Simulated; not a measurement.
Computed with DFT PBE, scalar-relativistic, plane waves, PAW. Settings: cutoff 420 eV, Γ-centred meshes spaced at most about 0.3 Å⁻¹ (2π included), Gaussian smearing. No spin polarisation.

These are static total energies at zero pressure.

Two relaxed structures of SnO₂:

A.

```xyz
3
Lattice="1.6167 0.9334 4.9409 -1.6167 0.9334 4.9409 0.0000 -1.8668 4.9409" Properties=species:S:1:pos:R:3 pbc="T T T"
Sn    0.0000    0.0000    0.0000
O     0.0000    0.0000    3.9337
O     0.0000    0.0000   10.8890
```

B.

```xyz
6
Lattice="4.8274 0.0000 0.0000 0.0000 4.8274 0.0000 0.0000 0.0000 3.2383" Properties=species:S:1:pos:R:3 pbc="T T T"
Sn    0.0000    0.0000    0.0000
Sn    2.4137    2.4137    1.6191
O     3.8937    3.8937    1.6191
O     1.4800    3.3474    0.0000
O     3.3474    1.4800    0.0000
O     0.9337    0.9337    1.6191
```

Question: Which would you expect to be lower, and how large is the difference?

Answer: B is lower, by 149 meV/atom. A has the cadmium chloride type, space group R-3m (No. 166), 14.9 Å³/atom and a gap of 2.03 eV on its mesh; B has the rutile type, space group P4_2/mnm (No. 136), 12.6 Å³/atom and a gap of 0.68 eV. In A, Sn has 6 O at 2.12 Å; O has 3 Sn at 2.12 Å. In B, around Sn lie 6 O at 2.09 Å; around O lie 3 Sn at 2.09 Å. Origin: A, invented, matching a Materials Project cell; B, reached from a cell as deposited in COD, among other starts. Shaken at random and relaxed again, B came back.

Weakly bound directions are ill-defined at this level, which has no dispersion term (R-3m), and this can change margins and order among such cells. Kohn–Sham gaps at this level usually fall short of measured ones. Cells without such a test can be saddle points.
